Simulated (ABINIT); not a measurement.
Here is an ABINIT 10.8.3 (patched build) calculation.

The input run.abi:

```
pp_dirpath "./"
pseudos "Ru.GGA_PBE-JTH.xml, Si.GGA_PBE-JTH.xml"

acell 5.5831930463 5.5831930463 5.5831930463
rprim
     1.0000000000     0.0000000000     0.0000000000
     0.0000000000     1.0000000000     0.0000000000
     0.0000000000     0.0000000000     1.0000000000
ntypat 2
znucl 44 14
natom 2
typat 1 2
xcart
     0.0000000000     0.0000000000     0.0000000000
     1.4772492621     1.4772492621     1.4772492621 Angstrom
chkprim 0
chksymtnons 0
tolsym 1.0e-6

ecut 353.748021 eV
pawecutdg 26.0
pawxcdev 0

kptopt 1
ngkpt 7 7 7
nshiftk 1
shiftk 0.0 0.0 0.0

ixc 11

nband 14
occopt 3
tsmear 0.05 eV

nstep 100
tolvrs 1.0e-9

iomode 3
prtwf 0
prtden 0
prteig 0
prtebands 0
```

Potentials or basis: JTH PAW PBE v2.0.

The run is started by

```console
$ abinit run.abi > log 2>&1
```

Problem. Predict the pressure.

Solution. -3.6 GPa.

Problem. What does it give for the band gap on the k mesh?

Solution. None (metal or under the smearing width).

Time and hardware: the PBE single point behind this (2 atoms in its input) needed 12 s of wall time on one thread of Arm Neoverse V1. The host was shared with other jobs.
